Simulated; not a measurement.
**Calculated coordination and 17O quadrupole coupling for WO3**

Cell: an entry of the Crystallography Open Database (COD) whose atoms were relaxed with PBE, the cell held.

Space group P4/ncc:1 (No. 130); a = 5.2885, c = 7.8626 Å.

```
site  Wyckoff  site symmetry       x       y       z
   W       4c            4..  0.5000  0.0000  0.2818
  O5       8f            ..2  0.2116  0.7884  0.2500
 O13       4c            4..  0.5000  0.0000  0.0056
```

One atom of each set is listed.

All values are calculated (DFT, PBE, plane waves and PAW (field gradients read without the response of the frozen cores, which leaves them typically 4 to 6 % off), scalar-relativistic, 420 eV cutoff, Γ-centred 4×4×3 k-points, Fermi–Dirac smearing 0.02 eV), not measured.

Q(17O) = -25.58 mb.

Question: Rank these O sites by |C_Q|, smallest first.
A. O5: 2 W at 1.91 Å, angle 163°
B. O13: 2 W at 1.76–2.17 Å, angle 180°

Answer: B (1.18 MHz, η = 0.00), A (2.98 MHz, η = 0.40).

An axis of threefold or higher order runs through O13, so V_zz lies along it and η is zero. At O5 V_zz points along the line of its two bonds (within 12°).

Without spin–orbit coupling the gradients at and beside W can be off by some per cent, at some sites by more.

Cost: the run behind this (16 atoms in its input) needed 61 s of wall time on one thread of Intel Xeon Platinum 8259CL (Skylake/Cascade Lake), with a peak memory of 0.6 GiB. Launch command: `dft run input.yaml --threads 1 --pin off --max-ram 3072MiB --backend cpu --events-out ev --progress --plain --runs-dir out`. The host was shared, and the program was a development build.
